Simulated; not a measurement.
This session for a scan of the energy under strain of Ru, space group P6_3/mmc with the DFT code, driven from Python holds a mistake.

The cells in order, each with its output:

In [1]:
```python
import dft as az
import numpy as np
```

In [2]:
```python
vectors0 = np.array([
    [2.7058, 0.0, 0.0],
    [-1.3529, 2.34329154, 0.0],
    [0.0, 0.0, 4.2819],
])
sites = [
    ('Ru', [1 / 3, 2 / 3, 0.25]),
    ('Ru', [2 / 3, 1 / 3, 0.75]),
]
```

In [3]:
```python
def build(cell):
    crystal = az.Crystal(lattice=az.Lattice.of(cell))
    for symbol, position in sites:
        crystal = crystal.atom(symbol, position)
    return crystal

# clamped ions: the fractional positions stay as typed
values = np.linspace(-0.01, 0.01, 7)
energies = []
for d in values:
    strain = d / 2 * (np.ones((3, 3)) - np.eye(3))
    cell = vectors0 @ (np.eye(3) + strain)
    calculation = (
        build(cell).calculation()
        .functional('PBE')
        .pseudopotentials('paw')
        .basis(17 * az.Ha)
        .occupations(az.OccupationsMethod.FERMI_DIRAC, width=0.1)
        .kpoints(15, 15, 8)
    )
    summary = calculation.run().report
    energies.append(summary['free_energy_ev'] / len(sites))
    s = summary['stress_gpa']
    print(f'd = {d:+.4f}  stress xx yy zz xy (GPa, compression positive): {s[0][0]:8.3f} {s[1][1]:8.3f} {s[2][2]:8.3f} {s[0][1]:8.3f}')
energies = np.array(energies)
```
```text
Traceback (most recent call last):
  File "<cell 3>", line 23, in <module>
    s = summary['stress_gpa']
        ~~~~~~~^^^^^^^^^^^^^^
KeyError: 'stress_gpa'
```

Why does it end like this?

The fault: the script reads a product that it never asked for. Mended:

```diff
--- before
+++ after
@@
         .kpoints(15, 15, 8)
+        .stress()
     )
```

Run as a notebook:

(earlier cells as before)

**Cell 3**
```python
def build(cell):
    crystal = az.Crystal(lattice=az.Lattice.of(cell))
    for symbol, position in sites:
        crystal = crystal.atom(symbol, position)
    return crystal

# clamped ions: the fractional positions stay as typed
values = np.linspace(-0.01, 0.01, 7)
energies = []
for d in values:
    strain = d / 2 * (np.ones((3, 3)) - np.eye(3))
    cell = vectors0 @ (np.eye(3) + strain)
    calculation = (
        build(cell).calculation()
        .functional('PBE')
        .pseudopotentials('paw')
        .basis(17 * az.Ha)
        .occupations(az.OccupationsMethod.FERMI_DIRAC, width=0.1)
        .kpoints(15, 15, 8)
        .stress()
    )
    summary = calculation.run().report
    energies.append(summary['free_energy_ev'] / len(sites))
    s = summary['stress_gpa']
    print(f'd = {d:+.4f}  stress xx yy zz xy (GPa, compression positive): {s[0][0]:8.3f} {s[1][1]:8.3f} {s[2][2]:8.3f} {s[0][1]:8.3f}')
energies = np.array(energies)
```
Output:
```text
d = -0.0100  stress xx yy zz xy (GPa, compression positive):    4.977    5.009    4.149    2.104
d = -0.0067  stress xx yy zz xy (GPa, compression positive):    4.940    4.954    4.083    1.399
d = -0.0033  stress xx yy zz xy (GPa, compression positive):    4.917    4.921    4.043    0.698
d = +0.0000  stress xx yy zz xy (GPa, compression positive):    4.910    4.910    4.030    0.000
d = +0.0033  stress xx yy zz xy (GPa, compression positive):    4.917    4.921    4.043   -0.694
d = +0.0067  stress xx yy zz xy (GPa, compression positive):    4.940    4.954    4.082   -1.385
d = +0.0100  stress xx yy zz xy (GPa, compression positive):    4.978    5.008    4.147   -2.072
```

**Cell 4**
```python
for value, e in zip(values, energies):
    print(f'strain {value:7.3f}   E - Emin = {1000 * (e - energies.min()):9.3f} meV/atom')
np.savetxt('strain.csv', np.column_stack([values, energies]), fmt='%.6f', delimiter=',', header='strain,energy_eV_per_atom')
curvature = 2 * np.polyfit(values, energies, 3)[1]
volume = abs(np.linalg.det(vectors0)) / len(sites)
print(f'd2E/dd2 over the volume: {curvature / volume * 160.21766:.1f} GPa')
```
Output:
```text
strain  -0.010   E - Emin =     2.582 meV/atom
strain  -0.007   E - Emin =     1.145 meV/atom
strain  -0.003   E - Emin =     0.287 meV/atom
strain   0.000   E - Emin =     0.000 meV/atom
strain   0.003   E - Emin =     0.287 meV/atom
strain   0.007   E - Emin =     1.133 meV/atom
strain   0.010   E - Emin =     2.539 meV/atom
d2E/dd2 over the volume: 604.1 GPa
```

`strain.csv`, as written:
```csv
# strain,energy_eV_per_atom
-0.010000,-5878.699644
-0.006667,-5878.701080
-0.003333,-5878.701938
0.000000,-5878.702226
0.003333,-5878.701939
0.006667,-5878.701092
0.010000,-5878.699686
```

What to keep in mind:
- Absolute energies stand on the zero of these potentials, so only differences at equal settings mean something.
- No spin polarisation was allowed.
- The curvature belongs to this strain pattern and to the cell's stress; it equals a single elastic constant only for simple patterns.
- In a metal a curvature from energy changes of a few meV or less hangs on mesh and smearing, in size and even in sign.
- The ions keep their fractional positions (clamped ions).
- Timing: 3.3 min on 1 thread of Intel(R) Xeon(R) Platinum 8259CL CPU @ 2.50GHz (Skylake/Cascade Lake) (shared host), peak memory 0.83 GiB.
